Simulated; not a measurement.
Runs of the program on Sb. It takes space group R-3m (No. 166, trigonal). Conventional cell: a = 4.308 Å, b = 4.308 Å, c = 11.274 Å, α = 90.00°, β = 90.00°, γ = 120.00°. Sb (site symmetry 3m) has 3 Sb at 2.91 Å as nearest neighbours.

| task | level | cell | cutoff (eV) | basis error allowed | gap on the mesh (eV) | pressure (GPa) | V0 of scaled cells (Å³/atom) | B0 (GPa) | largest force (eV/Å) |
| --- | --- | --- | --- | --- | --- | --- | --- | --- | --- |
| equation of state | LDA | as given | - | 0.001 eV/atom | - | - | 29.60 | 60 | - |
| band structure | LDA | as given | 230 | 0.001 eV/atom | - | -1.2 | - | - | 0.01 |
| equation of state | PBEsol | as given | - | 0.0005 eV/atom | - | - | (c) | (a) | - |
| equation of state | r2SCAN | as given | - | 0.001 eV/atom | - | - | 31.08 | 54 | - |
| single point | PBEsol | atoms moved at random, drawn with an rms of 0.05 Å | 233 | 0.001 eV/atom | none | -0.5 | - | - | 0.12 |
| single point | PBEsol | as given | 230 | 0.001 eV/atom | none | 0.0 | - | - | 0.10 |
| band structure | PBEsol | as given | 230 | 0.001 eV/atom | - | 0.0 | - | - | 0.10 |
| band structure | PBE | as given | 230 | 0.001 eV/atom | - | 2.7 | - | - | 0.16 |
| band structure | r2SCAN | as given | 230 | 0.001 eV/atom | - | (b) | - | - | 0.01 |

Alike in all rows: potentials or basis all-electron LAPW, scalar-relativistic; no spin polarisation; k mesh 8 × 8 × 8; smearing fermi-dirac 0.05 eV.

Question: Estimate the missing entries.

Answer: (a) 57; (b) 1.7; (c) 30.22.

Caveats: spin-orbit coupling is left out, which moves the levels of the heavy elements (some runs); the cell was scaled at fixed shape and fractional positions, which overstates the stiffness of a crystal with free parameters, most of all of layers and chains (some runs).

A k mesh can miss the band edges, and the runs leave out spin-orbit coupling on Sb.

A gap of «none» marks a metal or a gap under the smearing width.

Run times: 9 timed runs behind this (inputs of 2 atoms) took 16 s to 2.3 min of wall time each (median 19 s), on one thread of Arm Neoverse V2 or Intel Xeon Platinum 8488C (Sapphire Rapids). For example: PBEsol band structure, 16 s; PBE band structure, 17 s; r2SCAN band structure, 19 s; PBEsol single point (2 runs), 19 to 71 s each; r2SCAN equation of state, 2.1 min; PBEsol equation of state, 2.3 min. This isn't a like-for-like benchmark. The hosts were shared, and the program was a development build.
